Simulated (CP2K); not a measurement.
Runs of CP2K 2026.2 on Cu2O (Cuprite). Symmetry: Pn-3m, No. 224, cubic system. Conventional cell: a = 4.260 Å, b = 4.260 Å, c = 4.260 Å, α = 90.00°, β = 90.00°, γ = 90.00°. Cu (site symmetry -3m) is surrounded by 2 O at 1.84 Å. O (site symmetry -43m) is surrounded by 4 Cu at 1.84 Å. 

```tsv
task	level	potentials or basis	cell	smearing	NGRIDS	EXTRAPOLATION	D3 from the s-dftd3 library (D3_REFERENCE_CODE)	optimiser	most steps	gap on the mesh (eV)	pressure (GPa)	relaxed volume (Å³/atom)
relaxation of cell and atoms	RPBE+D3(BJ)	POTENTIAL_UZH Cu GTH-PBE-q11, O GTH-PBE-q6; TZVP-MOLOPT-PBE-GTH basis	relaxed	fermi-dirac 0.05 eV	5	USE_PREV_P	yes	BFGS	40	0.75	0.0	11.66
band structure	BLYP	GTH_POTENTIALS Cu GTH-BLYP-q11, O GTH-BLYP-q6; TZVP-MOLOPT-PBE-GTH basis	as given	fermi-dirac 0.05 eV	4	-	-	-	-	0.65	(c)	-
relaxation of cell and atoms	PBEsol+D4	POTENTIAL_UZH Cu GTH-PBE-q11, O GTH-PBE-q6; TZVP-MOLOPT-PBE-GTH basis	relaxed	fermi-dirac 0.05 eV	4	USE_PREV_P	-	BFGS	40	0.45	0.0	12.58
single point	PBE	POTENTIAL_UZH Cu GTH-PBE-q11, O GTH-PBE-q6; TZVP-MOLOPT-PBE-GTH basis	as given	gaussian 0.012 eV	5	-	-	-	-	(a)	(b)	-
relaxation of cell and atoms	revPBE	POTENTIAL_UZH Cu GTH-PBE-q11, O GTH-PBE-q6; TZVP-MOLOPT-PBE-GTH basis	relaxed	fermi-dirac 0.05 eV	4	USE_PREV_P	-	BFGS	40	0.36	0.0	13.73
relaxation of cell and atoms	BLYP	GTH_POTENTIALS Cu GTH-BLYP-q11, O GTH-BLYP-q6; TZVP-MOLOPT-PBE-GTH basis	relaxed	fermi-dirac 0.05 eV	4	USE_PREV_P	-	BFGS	40	0.46	0.0	14.00
```

Alike in all rows: no spin polarisation; k mesh 6 × 6 × 6.

Question: Fill in the values left out.

Answer: (a) 0.47; (b) 5.1; (c) 10.0.

Caveats: the basis of atomic orbitals isn't converged, which shifts pressures, moduli and gaps; the potentials were made for another functional, which shifts forces and pressure (some runs).

A k mesh can miss the band edges.

Wall-clock times with 6 atoms in the input: PBE single point, 2.8 min; BLYP band structure, 3.1 min; PBEsol+D4 cell relaxation, 13 min; BLYP cell relaxation, 15 min; RPBE+D3(BJ) cell relaxation, 15 min; revPBE cell relaxation, 16 min. They ran on one thread of Arm Neoverse V2. Launch command of the longest: `OMP_NUM_THREADS=1 cp2k.psmp -i cu2o_vcrelax.inp -o cu2o_vcrelax.out`. This isn't a like-for-like benchmark. The hosts were shared with other jobs, which can slow a run.
